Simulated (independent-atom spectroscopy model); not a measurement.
# Ni₁₂P₅: X-ray fluorescence

Material: Ni₁₂P₅, density 7.795 g/cm³ (from a DFT-relaxed cell). Simulated primary fluorescence of a thick homogeneous sample (Sherman equation, xraylib cascade cross sections); no secondary enhancement or detector response. Only a fixed set of main lines is modelled (Kα, Kβ; from Sc Lℓ, Lη, Lα, Lβ1-4,6,15, Lγ1-3; from Gd Mα and Mβ, which are rough), and Siegbahn partners within 80 eV are merged at their weighted mean. Lines under 1 keV or 0.3 % are left out.

Input settings:

```yaml
task: "xrf"
elements: ["Ni", "P"]
counts: [12, 5]
density: 7.795   # g/cm^3
photon_energy: 22.163   # keV
incidence_angle: 45   # deg
take_off_angle: 45   # deg
```

Conditions: 22.163 keV photons, incidence 45°, take-off 45° from the surface.

```
energy (keV)  assignment  relative intensity  depth (μm)
       7.472    Ni Kα1,2               100.0          11
       8.265    Ni Kβ1,3                16.6          13
```

The depth is the 1/e sampling depth of each line in this geometry.

No peak is listed for P: its lines are not excited, lie outside the range or fall under the cut.
